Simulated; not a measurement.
Smearing, entropy and the zero-width energy in ScIn$_{3}$

Theory: DFT PBE, scalar-relativistic, plane waves, PAW.

```
Sc In
1.0
     4.46000    0.00000    0.00000
     0.00000    4.46000    0.00000
     0.00000    0.00000    4.46000
Sc In
1 3
Direct
  0.00000 0.00000 0.00000
  0.00000 0.50000 0.50000
  0.50000 0.00000 0.50000
  0.50000 0.50000 0.00000
```

```json
{
 "plane-wave cutoff": "420 eV",
 "Γ-centred k-mesh": "10×10×10",
 "spin treatment": "unpolarised"
}
```

The same metal under several smearings of width σ, on one mesh. F is the free energy, TS the smearing's entropy term for the cell of 4 atoms, and E = F + TS. Gaussian occupations are ½ erfc[(ε − μ)/σ], and N counts both spins.

```csv
rule,σ (eV),F − F(narrowest) (meV/atom),TS (meV/cell)
Fermi–Dirac,0.02,-0.027,2.211
Fermi–Dirac,0.1,-7.223,58.245
Gaussian,0.05,0.000,2.041
Gaussian,0.1,-0.891,9.860
Gaussian,0.5,-27.619,225.593
```

Question: For a density of states N (both spins) that is flat over the smeared range, TS = Nσ²/2 (Gaussian) and (π²/3)Nσ² (Fermi–Dirac). What N does each run give?

Answer:
```tsv
rule	σ (eV)	N (states/eV a cell)
Fermi–Dirac	0.02	1.68
Fermi–Dirac	0.1	1.77
Gaussian	0.05	1.63
Gaussian	0.1	1.97
Gaussian	0.5	1.80
```

Equal entropy needs σ_Gauss = π√(2/3) σ_FD = 2.57 σ_FD, so a Fermi–Dirac width acts like a Gaussian one 2.57 times as large. At moderate widths N lies between 1.63 and 1.97. The drift shows structure in the density of states within the smeared window (a rise with width points to a dip at the Fermi level, a fall to a peak or a steep flank), or a mesh too coarse for the narrower widths. At the narrowest widths only the few mesh levels within σ of μ count, so N can scatter there.

Question: To second order F = E0 − TS/2 and E = E0 + TS/2. How well does E0 = (E + F)/2 undo the smearing?

Answer:
| rule | σ (eV) | F − E0(narrowest) (meV/atom) | (E + F)/2 − E0(narrowest) (meV/atom) |
| --- | --- | --- | --- |
| Fermi–Dirac | 0.02 | -0.28 | -0.01 |
| Fermi–Dirac | 0.1 | -7.48 | -0.20 |
| Gaussian | 0.05 | -0.26 | 0.00 |
| Gaussian | 0.1 | -1.15 | 0.09 |
| Gaussian | 0.5 | -27.87 | 0.32 |

At Fermi–Dirac 0.1 eV the free energy is off by -7.48 meV/atom and the mean by -0.20. What remains is of order σ⁴ plus the mesh error of the narrowest run, which is no exact reference. Forces and stress are derivatives of F, not of E0, so they keep the σ² error.

8 further runs of this set aren't shown, and 1 didn't finish or converge.

Time and hardware: 5 timed runs behind this (PBE single point; inputs of 4 atoms) needed 1.2 to 1.7 s of wall time each (median 1.3 s), on 2 threads (processor not recorded). The program was a development build.
